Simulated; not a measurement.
HgPd: do energies and stresses tell the same story?

Theory: DFT PBE, scalar-relativistic, plane waves, PAW.

Plane waves to 420 eV, a k mesh through Γ of 14×14×12 on the computed 2-atom cell and Gaussian smearing (0.10 eV); no spin polarisation.

Relaxed cell: P4/mmm, a = 3.070 Å, b = 3.070 Å, c = 3.818 Å, α = 90.00°, β = 90.00°, γ = 90.00°, 2 atoms in the primitive cell. Whether it is the stable form of this composition wasn't checked.

Energies at zero smearing and pressures from the stress tensor, at volumes with shape and atoms relaxed:
```json
{"V (Å³/atom)": "15.833", "E − E(first) (meV/atom)": "0.00", "P (GPa)": "21.42"}
{"V (Å³/atom)": "16.373", "E − E(first) (meV/atom)": "-59.79", "P (GPa)": "14.35"}
{"V (Å³/atom)": "16.912", "E − E(first) (meV/atom)": "-98.01", "P (GPa)": "8.57"}
{"V (Å³/atom)": "17.452", "E − E(first) (meV/atom)": "-118.63", "P (GPa)": "3.86"}
{"V (Å³/atom)": "17.992", "E − E(first) (meV/atom)": "-124.87", "P (GPa)": "0.00"}
{"V (Å³/atom)": "18.532", "E − E(first) (meV/atom)": "-119.36", "P (GPa)": "-3.13"}
{"V (Å³/atom)": "19.071", "E − E(first) (meV/atom)": "-104.31", "P (GPa)": "-5.66"}
{"V (Å³/atom)": "19.791", "E − E(first) (meV/atom)": "-72.61", "P (GPa)": "-8.27"}
```

Question: Check P = −dE/dV between neighbouring volumes, and get the bulk modulus from the pressures alone.

Answer: With 1 eV/Å³ = 160.2 GPa:
```
middle V (Å³/atom)  −ΔE/ΔV (GPa) mean P (GPa)
            16.103        17.749        17.887
            16.643        11.343        11.461
            17.182         6.122         6.214
            17.722         1.853         1.929
            18.262        -1.637        -1.565
            18.802        -4.467        -4.398
            19.431        -7.057        -6.968
```

The two differ by 0.14 GPa at most. The mean of two end pressures misses the average over a step by about ΔV² P″/12, up to 0.12 GPa here; with that taken off 0.02 GPa remains. Around V = 17.992 Å³/atom, the two neighbours give B = −V ΔP/ΔV = 17.992 × 6.99 / 1.080 = 116.5 GPa, against B0 = 115.5 GPa from the Birch–Murnaghan fit of the energies.

Spin–orbit coupling is left out, which can shift energies with elements as heavy as these.

Cost: 9 runs of about 3.7 core-minutes in all, on Arm Neoverse V2 (shared hosts).